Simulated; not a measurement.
# Two inputs for BaAl2Te4

This input was run with an electronic-structure code:

```yaml
crystal:
  lattice:
    - [8.516, 0.0, 0.0]
    - [0.0, 8.516, 0.0]
    - [0.0, 0.0, 6.713]
  atoms:
    - { symbol: Ba, position: [0.0, 0.0, 0.0] }
    - { symbol: Ba, position: [0.5, 0.5, 0.0] }
    - { symbol: Al, position: [0.5, 0.0, 0.0] }
    - { symbol: Al, position: [0.0, 0.5, 0.0] }
    - { symbol: Al, position: [0.5, 0.0, 0.5] }
    - { symbol: Al, position: [0.0, 0.5, 0.5] }
    - { symbol: Te, position: [0.6699778183, 0.8300221817, 0.7485094454] }
    - { symbol: Te, position: [0.1699778183, 0.6699778183, 0.7485094454] }
    - { symbol: Te, position: [0.3300221817, 0.1699778183, 0.7485094454] }
    - { symbol: Te, position: [0.8300221817, 0.3300221817, 0.7485094454] }
    - { symbol: Te, position: [0.6699778183, 0.1699778183, 0.2514905546] }
    - { symbol: Te, position: [0.1699778183, 0.3300221817, 0.2514905546] }
    - { symbol: Te, position: [0.3300221817, 0.8300221817, 0.2514905546] }
    - { symbol: Te, position: [0.8300221817, 0.6699778183, 0.2514905546] }
kpoints:
  mp_grid: { grid: [4, 4, 4] }
scf:
  occupations: { method: fermi_dirac, width: 0.02 }
  initial_density: { chi_scale: 0.3 }
hamiltonian:
  xc: pbe
  pseudopotentials: { kind: paw }
output:
  forces: true
  stress: true
  populations: true
  efg:
    quadrupole_moments_barn: { Ba: 0.236, Al: 0.1466 }
    contact_densities: true
basis:
  ecutwfc: "14.7 Ry"
```

It converged. Of its output the block on the nuclei alone is shown, without the SCF iterations, energies, forces and stress (one atom of each set):

```
--- PAW observables at the nuclei: V_zz in 10²¹ V/m², potentials from the cell's mean, atoms counted from 1 ---
  atom   1  Ba V_zz =    +4.358497   η = 0.0000   by run symmetry: allowed   C_q = +24.8716 MHz
            electrostatic potential = -9621.003967 V   contact ρ = 2065459.830996 e/Å³
  atom   3  Al V_zz =    -0.269738   η = 0.0000   by run symmetry: allowed   C_q = -0.9562 MHz
            electrostatic potential = -1227.584883 V   contact ρ = 10085.587769 e/Å³
  atom   5  Al V_zz =    -0.255478   η = 0.0000   by run symmetry: allowed   C_q = -0.9056 MHz
            electrostatic potential = -1227.438124 V   contact ρ = 10085.766355 e/Å³
  atom   7  Te V_zz =   -27.812667   η = 0.3352   by run symmetry: allowed
            electrostatic potential = -8638.492597 V   contact ρ = 1468770.719574 e/Å³
```

(1) Can these gradients be trusted, and how do they compare with a run on standard settings?

## Answers

(1) Not as converged values. Against the standard input the change is `scf.initial_density.chi_scale`: not typed → 0.3; `basis.ecutwfc`: not typed → 14.7 Ry. A site carries the number of its first atom; V_zz in 10²¹ V/m².

| site | atom | V_zz standard | η standard | V_zz here | η here |
| --- | --- | --- | --- | --- | --- |
| Ba | 1 | 4.28 | 0.00 | 4.36 | 0.00 |
| Al3 | 3 | -0.26 | 0.00 | -0.27 | 0.00 |
| Al5 | 5 | -0.22 | 0.00 | -0.26 | 0.00 |
| Te | 7 | -27.1 | 0.34 | -27.8 | 0.34 |

The largest change of V_zz is on Te, from -27.1 to -27.8. In per cent, |V_zz| changes by +2 on Ba, +3 on Te (all sites that start above 0.5). New warnings: cutoff below recommended. In the changed run the cutoff of 200 eV lies below the one recommended for these PAW files, so its values aren't converged ones.

On the reference run: Without spin–orbit coupling the gradients at and beside Te can be off by some per cent, at some sites by more.

Cost: of two timed runs behind this (inputs of 14 atoms), the shorter took 42 s of wall time and the longer 3.6 min, on one thread of Arm Neoverse V1. Launch command: `dft run input.yaml --threads 1 --pin off --max-ram 3072MiB --backend cpu --events-out ev --progress --plain --runs-dir out`. The hosts were shared with other jobs. The program was a development build.
